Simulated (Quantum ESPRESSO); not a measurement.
Crystal: LiBr.

```
CELL_PARAMETERS angstrom
0.00000 2.75065 2.75065
2.75065 0.00000 2.75065
2.75065 2.75065 0.00000
ATOMIC_POSITIONS crystal
Br 0.50000 0.50000 0.50000
Li 0.00000 0.00000 0.00000
```

Base run:

- Program: Quantum ESPRESSO 7.5
- Functional: AM05
- Potentials or basis: PseudoDojo 0.4.1 SR PBE standard
- Cutoff: 1007 eV
- Density cutoff: 4027 eV
- k mesh: 6 × 6 × 6, shifted
- Occupations: fermi-dirac, width 0.05 eV
- Spin: no spin polarisation

Its results: pressure -0.3 GPa; electronic dielectric tensor (diagonal) 3.44.

Task: The run is repeated on the same cell with these changes: functional from AM05 to PBE. What comes out?

Result: Pressure 0.1 GPa; electronic dielectric tensor (diagonal) 3.42.

PBE binds less tightly than AM05, so the same cell stands under more pressure.

Caveats: the potentials were made for another functional, which shifts forces and pressure (some runs).

Cost: two timed runs behind this (inputs of 2 atoms) took 2.1 min of wall time each, on one thread of Arm Neoverse V2. The hosts were shared with other jobs.
